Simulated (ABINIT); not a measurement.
MgZnO2:

```xyz
4
Lattice="3.3057 0.0000 0.0000 -1.6529 2.8628 0.0000 0.0000 0.0000 5.2091" Properties=species:S:1:pos:R:3 pbc="T T T"
Zn    1.6529    0.9543    0.0166
Mg    0.0000    1.9085    2.5876
O     1.6529    0.9543    2.0281
O     0.0000    1.9085    4.5982
```

The cell comes from a database or a generator and needn't be the stable form of this composition.

Base run:

* Program: ABINIT 10.8.3 (patched build)
* Functional: r2SCAN
* Potentials or basis: JTH PAW PBE v2.0
* Cutoff: 762 eV
* k mesh: 9 × 9 × 5
* Occupations: fermi-dirac, width 0.05 eV
* Spin: no spin polarisation

Its results: band gap on the k mesh 2.19 eV, direct; pressure -5.3 GPa; largest force 0.138 eV/Å.

Problem. The run is repeated on the same cell with these changes: functional from r2SCAN to PBEsol; cutoff from 762 eV to 626 eV; fine-grid cutoff from 1360.57 eV to 1224.51 eV. What comes out?

Solution. Band gap on the k mesh 1.61 eV, direct; pressure -5.1 GPa; largest force 0.192 eV/Å.

Caveats: the PAW data sets were made with another functional, which shifts forces and pressure a little.

Wall times with 4 atoms in the input: PBEsol band structure, 5.4 min; r2SCAN band structure, 18 min. They ran on one thread of Arm Neoverse V1. Launch command: `abinit run.abi > log 2>&1`. Each time covers all that its run computed. The hosts were shared, so the times are rough.
